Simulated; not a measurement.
ScS, DFT, PBE, PAW with the program's default frozen-core files, scalar-relativistic, run on 1 thread of Arm Neoverse V1 on a shared host.

The cell is COD entry 1539525, as deposited and not checked against the literature; nothing was relaxed. The listed cell was then made from it by scaling, straining or moving an atom.

Command: `dft run input.yaml --threads 1 --pin off --max-ram 2048MiB --backend cpu --events-out ev --progress --plain --runs-dir out`

```yaml
crystal:
  lattice:
    - [0.0, 2.583, 2.583]
    - [2.583, 0.0, 2.583]
    - [2.583, 2.583, 0.0]
  atoms:
    - { symbol: Sc, position: [0.5, 0.5, 0.5] }
    - { symbol: S, position: [0.0089407666, 0.0089407666, 0.0089407666] }
kpoints:
  mp_grid: { grid: [10, 10, 10] }
scf:
  occupations: { method: fermi_dirac, width: 0.02 }
hamiltonian:
  xc: pbe
  pseudopotentials: { kind: paw }
output:
  forces: true
  stress: true
  eigenvalues: true
  efg: { contact_densities: true }
```

Problem. How large is the problem that the program sets up?

Solution. 116 irreducible k-points, 645 plane waves at Γ, 13 bands.

Problem. About how long does it take, and how much memory does it use?

Solution. 5.5 s of wall time for 7 SCF iterations, with a peak of 0.38 GiB. Times on shared machines scatter by tens of per cent.

Problem. And the same cell and mesh by full-potential LAPW, asked for forces, stress, eigenvalues, on the same hardware?

Solution. 35 s, peak memory 0.4 GiB.

Problem. And the same cell and mesh by all-electron PAW (datasets made for this crystal), asked for forces, stress, eigenvalues, efg, on the same hardware?

Solution. 20 s, peak memory 0.54 GiB.
